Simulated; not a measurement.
Predict the output of the script below (the Python package of the program (0.2.0)).

Contents of `bahi.xyz`:
```text
6
Lattice="4.828 0.0 0.0 0.0 4.828 0.0 0.0 0.0 7.867" Properties=species:S:1:pos:R:3 pbc="T T T"
Ba    0.00000000    2.41400000    1.49473000
Ba    2.41400000    0.00000000    6.37227000
H     0.00000000    0.00000000    0.00000000
H     2.41400000    2.41400000    0.00000000
I     0.00000000    2.41400000    5.34956000
I     2.41400000    0.00000000    2.51744000
```

Script `bands_bahi.py`:
```python
# -*- coding: utf-8 -*-
"""Band structure of BaHI."""

from pathlib import Path

import dft as az
import numpy as np

bahi = az.Crystal.from_extxyz("bahi.xyz")

# high-symmetry points in fractions of the reciprocal vectors
path = [
    ("G", (0.0, 0.0, 0.0)),
    ("X", (0.0, 0.5, 0.0)),
    ("M", (0.5, 0.5, 0.0)),
    ("G", (0.0, 0.0, 0.0)),
    ("Z", (0.0, 0.0, 0.5)),
    ("R", (0.0, 0.5, 0.5)),
]
base = (
    bahi.calculation()
    .functional("revpbe", dispersion="d4")
    .kpoints(spacing=0.72)
    .occupations("fixed")
    .initial_density(normalization="atom")
    .scf(tolerance=1e-07, self_checks="low")
    .band_structure([point for _, point in path], intervals=8)
    .populations()
)
outcome = base.run(threads=1)
data = outcome.report

energy = data["free_energy_ev"]
print("BaHI: {:.6f} eV = {:.6f} Ry = {:.6f} Ha".format(energy, energy / 13.605693, energy / 27.211386))
print("Fermi level {:.4f} eV, {} k-points, {} symmetry operations".format(data["fermi_energy_ev"], data["n_kpoints"], data["n_symmetry_ops"]))

files = Path(outcome.write_results("tables"))
print((files / "populations.tsv").read_text())

bands = outcome.band_structure()
fermi = bands.fermi_energy_ev
for spin, channel in enumerate(bands.channels):
    print("channel", spin, "- levels within 4 eV of the Fermi level")
    for i, (label, _) in enumerate(path):
        levels = channel.eigenvalues_ev[i * 8] - fermi
        print(f"  {label:3s}", " ".join(f"{e:7.3f}" for e in levels if abs(e) < 4))
```

`python bands_bahi.py` gives:
```text
DeckWarning: basis.ecutwfc = 420 eV, auto-derived from the records' recommended cutoffs: set by Ba (normal level)
BaHI: -26992.405734 eV = -1983.905247 Ry = -991.952624 Ha
Fermi level 6.0421 eV, 6 k-points, 16 symmetry operations
# site	symbol	l	j	q
# orbitals = lowdin
# n_electrons = 56.000000
# spilling = 0.008928
0	Ba	0_5S	-	1.985665
0	Ba	0_6S	-	0.406897
0	Ba	1_5P	-	5.993424
1	Ba	0_5S	-	1.985665
1	Ba	0_6S	-	0.406897
1	Ba	1_5P	-	5.993424
2	H	0_1S	-	1.684020
3	H	0_1S	-	1.684020
4	I	0_5S	-	1.939897
4	I	1_5P	-	5.740326
4	I	2_4D	-	9.999784
5	I	0_5S	-	1.939897
5	I	1_5P	-	5.740326
5	I	2_4D	-	9.999784

channel 0 - levels within 4 eV of the Fermi level
  G    -2.972  -1.971  -1.971  -1.714  -1.510  -1.510  -1.093  -0.905   2.850   3.651   3.651   3.940   3.983
  X    -2.943  -2.943  -2.138  -2.138  -2.077  -2.077  -0.421  -0.421   3.641   3.641   3.867   3.867
  M    -2.646  -2.646  -1.996  -1.996  -1.886  -1.886  -1.048  -1.048   3.461   3.461
  G    -2.972  -1.971  -1.971  -1.714  -1.510  -1.510  -1.093  -0.905   2.850   3.651   3.651   3.940   3.983
  Z    -2.818  -2.754  -2.020  -2.020  -1.464  -1.464  -1.079   0.000   2.483   3.674   3.863   3.863
  R    -3.190  -3.190  -2.090  -2.090  -1.902  -1.902  -0.627  -0.627
```
(Warnings from the package without file and line.)

Caveats:
- The settings weren't tested for convergence.
- The computed bands are complete only to about 4.1 eV above the Fermi level.
- Under fixed occupations the level called the Fermi level is the highest filled one on the SCF mesh; off the mesh a filled band can lie a little above it.
- An absolute Fermi energy rests on an arbitrary zero of the periodic potential and has no direct meaning.
- The starting cell is as deposited in a crystallographic database; the results hold for this polymorph, which needn't be the stable one.
- Gaps and levels are Kohn-Sham values on a finite set of k-points, without spin-orbit coupling.

(A comment or docstring line of the script was reworded after the run, the code is as it ran; lines on the test bed's own set-up are left out of the output.)

Of two timed runs behind this (inputs of 6 atoms), the shorter needed 8.7 s of wall time and the longer 9.7 s, on one thread (processor not recorded). The program was a development build.
